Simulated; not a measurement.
# Cu3N: maximally localised Wannier functions, part 4 of 4

Aim: build maximally localised Wannier functions for Cu3N from several sets of trial orbitals, and check spreads and centres, and how well the models interpolate the bands. The runs, in order: PBE, anion s p, 4×4×4; PBE, anion s p, 6×6×6; PBE, anion p, 4×4×4; PBE, metal d and anion p, 4×4×4; PBE, metal d, 4×4×4; r2SCAN, anion s p, 4×4×4; r2SCAN, anion p, 4×4×4; r2SCAN, metal d and anion p, 4×4×4; HSE06, anion s p, 4×4×4; HSE06, metal d, 4×4×4 (level, trial orbitals, Wannier mesh).

Plane waves, PAW; no spin polarisation. Earlier steps stand in the parts before.

## (11) HSE06, metal d, 4×4×4

The COD entry's cell or inner coordinates are ideal or old and differ from later refinements, so a difference from it is no clean test against experiment.

input.yaml reads:

```yaml
crystal:
  lattice:
    - [3.7893700625, 0.0, 0.0]
    - [0.0, 3.7893700625, 0.0]
    - [0.0, 0.0, 3.7893700625]
  atoms:
    - { symbol: Cu, position: [0.5, 0.0, 0.0] }
    - { symbol: Cu, position: [0.0, 0.5, 0.0] }
    - { symbol: Cu, position: [0.0, 0.0, 0.5] }
    - { symbol: "N", position: [0.0, 0.0, 0.0] }
kpoints:
  mp_grid: { grid: [4, 4, 4] }
  band_path:
    path:
      - [0.0, 0.0, 0.0]
      - [0.0, 0.5, 0.0]
      - [0.5, 0.5, 0.0]
      - [0.5, 0.5, 0.5]
      - [0.0, 0.5, 0.5]
      - [0.5, 0.5, 0.3]
    npoints: 1
hamiltonian:
  xc: hse06
scf:
  occupations: { method: fermi_dirac, width: 0.02 }
  n_extra_bands: 6
output:
  forces: false
  stress: false
  eigenvalues: true
  wannier:
    kmesh: [4, 4, 4]
    projections: [{ species: Cu, l: d, shell: 3 }]
    minimise: true
    write_hr: true
    conv_tol: 1.0e-08
    max_iter: 3000
```

Command:

```sh
> dft run input.yaml --threads 4 --pin off --max-ram 3686MiB --backend cpu --events-out ev --progress --plain --runs-dir out
```

Log, shortened:

```text
Warning: RAYON_NUM_THREADS=4 ignored (pool sized by the plan → 4); use --threads N
scf.n_extra_bands = 6 over 31 filled bands (N_el = 62.0): the run solves 37 bands
[...]
Pseudopotentials: kind: paw
Pseudopotential: Cu, paw, valence charge 19, recommended cutoff 420 eV (normal), Cu.paw
Pseudopotential: N, paw, valence charge 5, recommended cutoff 420 eV (normal), N.paw
Functional definition: HSE06
[...]
Crystal: 4 atoms, lattice volume = 54.413 Å³
[...]
Free energy (F): -20255.530052 eV
Frozen-core exchange: fock
[...]
E sigma→0 (E₀):  -20255.530052 eV
Fermi energy:    11.107045 eV
[...]
--- Band table (eV; the first three rows and the last of 10) ---
[...]
Wannier search: line search 1 of at most 3000: gauge-dependent spread (as the search counts it) 0.2802877 Å², largest recent change 4.2e-2 Å² and fall left 1.1e-5 Å² against conv_tol 1.0e-8 Å², 0 stops escaped
```

Run time: 59 s. Hardware: 4 threads of Arm Neoverse V2, shared host; peak memory 0.93 GiB.

wannier.win names the bands that the functions span: combinations of 14-31 (counted from 1; 31 are filled). Combinations are drawn from entangled bands, so such a model needn't follow any one band.

The head of wannier.spreads.toml:

```toml
omega_i_ang2 = 10.010117854172911
omega_d_ang2 = 0.000000000000000000000007099816952980725
omega_od_ang2 = 0.2801947426326627
omega_total_ang2 = 10.290312596805574
least_projectability = 0.4831787181032175
b_vectors_match_mmn = true
n_iter = 19
converged = true
rejected_fitted_steps = 0
```

The functions (centres in Å, on-site energies from the top of the filled bands):

```
 n      x      y      z  spread (Å²)  on-site (eV)  nearest atoms  distance (Å)
 1  1.895  0.000  0.000        0.506        -3.583            Cu1          0.00
 2  1.895  0.000  0.000        0.641        -4.048            Cu1          0.00
 3  1.895  0.000  0.000        0.478        -3.535            Cu1          0.00
 4  1.895  0.000  0.000        1.164        -3.839            Cu1          0.00
 5  1.895  0.000  0.000        0.641        -4.048            Cu1          0.00
 6  0.000  1.895  0.000        0.506        -3.583            Cu2          0.00
 7  0.000  1.895  0.000        0.478        -3.535            Cu2          0.00
 8  0.000  1.895  0.000        0.641        -4.048            Cu2          0.00
 9  0.000  1.895  0.000        1.164        -3.839            Cu2          0.00
10  0.000  1.895  0.000        0.641        -4.048            Cu2          0.00
11  0.000  0.000  1.895        1.164        -3.839            Cu3          0.00
12  0.000  0.000  1.895        0.641        -4.048            Cu3          0.00
13  0.000  0.000  1.895        0.641        -4.048            Cu3          0.00
14  0.000  0.000  1.895        0.506        -3.583            Cu3          0.00
15  0.000  0.000  1.895        0.478        -3.535            Cu3          0.00
```

## (12) All runs side by side

```
                               run  functions  total spread (Å²)  invariant part (Å²)  mean spread (Å²)  largest miss of a band (eV)   time
             PBE, anion s p, 4×4×4          4              7.004                6.277             1.751                         1.76  2.2 s
             PBE, anion s p, 6×6×6          4              8.257                7.500             2.064                         1.89    3 s
               PBE, anion p, 4×4×4          3              6.850                6.817             2.283                         1.70  2.2 s
   PBE, metal d and anion p, 4×4×4         18             14.075               12.611             0.782                         0.33  2.5 s
               PBE, metal d, 4×4×4         15             10.718               10.339             0.715                         2.09  2.5 s
          r2SCAN, anion s p, 4×4×4          4              6.911                6.198             1.728                         1.86  4.2 s
            r2SCAN, anion p, 4×4×4          3              6.759                6.727             2.253                         1.80  4.1 s
r2SCAN, metal d and anion p, 4×4×4         18             13.757               12.379             0.764                         0.32  4.5 s
           HSE06, anion s p, 4×4×4          4              8.287                7.554             2.072                  not checked   59 s
             HSE06, metal d, 4×4×4         15             10.290               10.010             0.686                  not checked   59 s
```

## (13) Outcome

What follows sums up all 4 parts.

| quantity | value |
| --- | --- |
| total spread, PBE, anion s p, 4×4×4 | 7.00 Å² over 4 functions |
| total spread, PBE, anion s p, 6×6×6 | 8.26 Å² over 4 functions |
| total spread, PBE, anion p, 4×4×4 | 6.85 Å² over 3 functions |
| total spread, PBE, metal d and anion p, 4×4×4 | 14.07 Å² over 18 functions |
| total spread, PBE, metal d, 4×4×4 | 10.72 Å² over 15 functions |
| total spread, r2SCAN, anion s p, 4×4×4 | 6.91 Å² over 4 functions |
| total spread, r2SCAN, anion p, 4×4×4 | 6.76 Å² over 3 functions |
| total spread, r2SCAN, metal d and anion p, 4×4×4 | 13.76 Å² over 18 functions |
| total spread, HSE06, anion s p, 4×4×4 | 8.29 Å² over 4 functions |
| total spread, HSE06, metal d, 4×4×4 | 10.29 Å² over 15 functions |
| centres of the first set | 0.43 Å from the nearest atom |

What this shows: With PBE, anion s p, 4×4×4 the 4 functions move off the atoms, with a mean spread of 1.75 Å²; 90 % of the total is gauge invariant. The total spread goes from 7.00 Å² on 4×4×4 to 8.26 Å² on 6×6×6: finite differences in k understate it on coarse meshes, while the largest miss of a band goes from 1.76 to 1.89 eV. On one set and mesh the functional gives 7.00 (PBE), 6.91 (r2SCAN), 8.29 (HSE06) Å².
